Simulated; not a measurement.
SnO: equation of state with r2SCAN

SnO:

```xyz
4
Lattice="3.8137 0.0000 0.0000 0.0000 3.8137 0.0000 0.0000 0.0000 4.8869" Properties=species:S:1:pos:R:3 pbc="T T T"
Sn    1.9068    0.0000    3.7367
Sn    0.0000    1.9068    1.1503
O     0.0000    0.0000    0.0000
O     1.9068    1.9068    0.0000
```

The cell is a database's computed one.

* Program: an electronic-structure code
* Task: equation of state
* Functional: r2SCAN
* Potentials or basis: all-electron LAPW, scalar-relativistic
* Basis error allowed: 0.002 eV/atom
* k mesh: 7 × 7 × 6
* Occupations: fermi-dirac, width 0.05 eV
* Spin: no spin polarisation

The equilibrium volume is 17.69 Å³/atom. The bulk modulus at fixed shape and positions is 98 GPa and the pressure derivative of the bulk modulus is 4.3.

Energy against volume, from the lowest point:
```tsv
volume (Å³/atom)	energy (meV/atom)
16.703	18.49
17.058	7.19
17.414	1.21
17.769	0.00
18.125	3.02
18.480	9.91
18.835	20.26
```

All runs of the series together: 110 s on 2 threads of AMD EPYC 7R43 64-Core Processor (Zen 3), on a shared host.

Caveat: the cell was scaled at fixed shape and fractional positions, which overstates the stiffness of a crystal with free parameters, most of all of layers and chains.
